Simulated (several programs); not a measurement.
**Bi2S2O (P4/nmm) from semi-empirical methods to plane-wave DFT**

Measured values to be reproduced:
- volume: 21.65 Å³ an atom (from the lattice constants; a; 300 K; “Structures and Optical Absorption of Bi2OS2 and LaOBiS2”; powder contains 5.5 mass% Bi2S3 and 5.4 mass% Bi as impurities; 2015; arxiv:1508.01635)

Bi2S2O (P4/nmm) from a database of computed structures, relaxed with r2SCAN+rVV10 in the unnamed code, was computed with several methods. Space group P4/nmm (No. 129), tetragonal; conventional cell a = 3.949 Å, c = 13.908 Å, 21.68 Å³ an atom. Bi has 6 S at 2.50–3.34 Å; Bi has 4 O at 2.34 Å and 4 S at 3.10 Å; S has 5 Bi at 2.82–3.34 Å; S has 5 Bi at 2.50–3.10 Å; O has 4 Bi at 2.34 Å. Calculated for a static, non-magnetic cell.

```yaml
crystal:
  lattice:
    - [3.94850, 0.00000, 0.00000]
    - [0.00000, 3.94850, 0.00000]
    - [0.00000, 0.00000, 13.90833]
  atoms:
    - { symbol: Bi, position: [0.00000, 0.50000, 0.86696] }
    - { symbol: Bi, position: [0.50000, 0.00000, 0.13304] }
    - { symbol: Bi, position: [0.50000, 0.00000, 0.58981] }
    - { symbol: Bi, position: [0.00000, 0.50000, 0.41019] }
    - { symbol: S, position: [0.50000, 0.00000, 0.89293] }
    - { symbol: S, position: [0.00000, 0.50000, 0.10707] }
    - { symbol: S, position: [0.00000, 0.50000, 0.68702] }
    - { symbol: S, position: [0.50000, 0.00000, 0.31298] }
    - { symbol: O, position: [0.00000, 0.00000, 0.50000] }
    - { symbol: O, position: [0.50000, 0.50000, 0.50000] }
```

Gaps and times are for a single point on this cell; volume and bulk modulus come from each method's own relaxation or energy curve at fixed shape, which is too stiff where a cell has free coordinates or axes. Times are rough, from shared hosts (Arm Neoverse N1; Arm Neoverse V1). A dagger marks a closed or tiny gap in a crystal that DFT finds insulating: a failure of the method or a wrong SCF state. A double dagger marks a value from a curve with shape and coordinates held. PM7 (MOPAC), GFN1-xTB (tblite), GFN2-xTB (tblite) treat a cluster of cells at its zone centre, which samples few k points: where these miss a band edge, the gap comes out too large for that reason alone. Gaps from k meshes are read at a limited set of points (mesh, symmetry points, PBE's band edges), so each method's own least gap may be somewhat smaller. xTB and the PM methods were fitted mostly to molecules, and can miss a solid's gap by electronvolts. Minimal bases can be far off for gaps. Times of the plane-wave ladder aren't listed, since it ran on unlike processors and cards. Curves at held shape can't give the bulk modulus of a layered or molecular crystal, so none is listed. d marks a direct gap, i an indirect one (no mark: not told apart), a dash a value that wasn't computed or didn't pass its checks.

```csv
method,kind,gap (eV),own volume (Å³/atom),bulk modulus (GPa),atoms computed,processor time
PBE-D3(BJ),semilocal,–,21.63,–,10,–
r2SCAN+rVV10,semilocal,–,21.68,–,10,–
PBE-D4,semilocal,–,21.60,–,10,–
GFN1-xTB (tblite),tight binding,2.07,19.94‡,–,cluster,–
light PBE (260 eV and a coarse mesh),light plane-wave,0.79 d,–,–,10,8 s
GFN2-xTB (tblite),tight binding,1.98,20.12‡,–,cluster,–
LDA,semilocal,0.81 d,–,–,10,–
PBE/SZV (CP2K),small basis,overlap 0.20†,22.74‡,–,10,–
PBE,semilocal,0.90 d,–,–,10,–
PBE/DZVP (CP2K),small basis,0.88 d,–,–,10,–
r2SCAN,semilocal,1.10 d,–,–,10,–
PM7 (MOPAC),semi-empirical,2.96,–,–,cluster,–
PBE+SOC,semilocal,0.39 d,–,–,10,–
HSE06,hybrid,1.30 d,–,–,10,–
PBE0,hybrid,1.89 d,–,–,10,–
r2SCANh,hybrid,1.47 d,–,–,10,–
```

Against HSE06 (1.30 eV) and with closed or daggered gaps left aside, the nearest gap at the points sampled is that of r2SCANh (+0.17 eV) and the farthest that of PM7 (MOPAC) (+1.66 eV). HSE06 is only a yardstick of convenience, and nearness to it can be luck.

Runs without a result: GLLB-SC (GPAW) (single point, out of time), PBE/DZVP (CP2K) (relaxation, out of time).

Comparison with experiment:
- Volume, measured 21.65 Å³ an atom: PBE-D3(BJ) -0.1 %, r2SCAN+rVV10 +0.1 %, PBE-D4 -0.2 %.
The calculations are for a static lattice; samples hold vibrations, temperature and, in optical gaps, excitons. A measured value is shown where most reports agree with it, and only for the quantities listed.

Only the rows marked +SOC include spin-orbit coupling.
